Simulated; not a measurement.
Debugging a cleavage or sliding curve of ZnSe, space group F-43m (unnamed code through its Python package).

Run as a notebook:

```python
import dft as az
import numpy as np

VECTORS = np.array([
    [0.0, 2.8338, 2.8338],
    [2.8338, 0.0, 2.8338],
    [2.8338, 2.8338, 0.0],
])
SITES = [
    ('Zn', [0.0, 0.0, 0.0]),
    ('Se', [0.25, 0.25, 0.25]),
]


def make_crystal(cell):
    crystal = az.Crystal(lattice=az.Lattice.of(cell))
    for symbol, position in SITES:
        crystal = crystal.atom(symbol, position)
    return crystal
```

```python
block = make_crystal(VECTORS).supercell(1, 1, 2).resolved()
cell0 = np.array(block.lattice.vectors)
xyz = np.array([site.position for site in block.sites]) @ cell0
normal = np.cross(cell0[0], cell0[1])
area = np.linalg.norm(normal)
normal *= np.sign(normal @ cell0[2]) / area
energies = []
for amount in [0, 1.0, 2.0, 3.0, 5.0]:
    cell = cell0.copy()
    cell[2] += amount * normal
    moved = az.Crystal(lattice=az.Lattice.of(cell))
    for site, fraction in zip(block.sites, xyz @ np.linalg.inv(cell)):
        moved = moved.atom(site.symbol, fraction)
    calc = (
        moved.calculation()
        .basis(34 * az.Ry)
        .occupations('fermi_dirac', width=0.1)
        .functional('pbesol')
        .kpoints(4, 4, 4)
    )
    energies.append(calc.run().report()['free_energy_ev'])
    print(f'gap {amount:4.2f} A: {(energies[-1] - energies[0]) / area * 16.02177:8.4f} J/m^2')
```

    Traceback (most recent call last):
      File "<cell 2>", line 21, in <module>
        energies.append(calc.run().report()['free_energy_ev'])
                        ~~~~~~~~~~~~~~~~~^^
    TypeError: 'dict' object is not callable

Why does it end like this?

The fault: report is a dict, not a method. The correction:

```diff
--- before
+++ after
@@
     )
-    energies.append(calc.run().report()['free_energy_ev'])
+    energies.append(calc.run().report['free_energy_ev'])
     print(f'gap {amount:4.2f} A: {(energies[-1] - energies[0]) / area * 16.02177:8.4f} J/m^2')
```

The cells in order, each with its output:

(earlier cells as before)

```python
block = make_crystal(VECTORS).supercell(1, 1, 2).resolved()
cell0 = np.array(block.lattice.vectors)
xyz = np.array([site.position for site in block.sites]) @ cell0
normal = np.cross(cell0[0], cell0[1])
area = np.linalg.norm(normal)
normal *= np.sign(normal @ cell0[2]) / area
energies = []
for amount in [0, 1.0, 2.0, 3.0, 5.0]:
    cell = cell0.copy()
    cell[2] += amount * normal
    moved = az.Crystal(lattice=az.Lattice.of(cell))
    for site, fraction in zip(block.sites, xyz @ np.linalg.inv(cell)):
        moved = moved.atom(site.symbol, fraction)
    calc = (
        moved.calculation()
        .basis(34 * az.Ry)
        .occupations('fermi_dirac', width=0.1)
        .functional('pbesol')
        .kpoints(4, 4, 4)
    )
    energies.append(calc.run().report['free_energy_ev'])
    print(f'gap {amount:4.2f} A: {(energies[-1] - energies[0]) / area * 16.02177:8.4f} J/m^2')
```

    gap 0.00 A:   0.0000 J/m^2
    gap 1.00 A:   0.9387 J/m^2
    gap 2.00 A:   1.4089 J/m^2
    gap 3.00 A:   1.5325 J/m^2
    gap 5.00 A:   1.6007 J/m^2

Caveats:
- Semilocal gaps usually lie well under measured ones.
- The starting cell is as deposited in a crystallographic database; the results hold for this polymorph, which needn't be the stable one.
- Gaps and levels are Kohn-Sham values on a finite set of k-points, without spin-orbit coupling.
- The atoms are held rigidly, so these energies lie above those of relaxed faces or faults.
- Run time: 17 s on 1 thread of Arm Neoverse V2, with other jobs on the host, peak memory 0.44 GiB.

(Lines on the test bed's own set-up are left out of the output.)
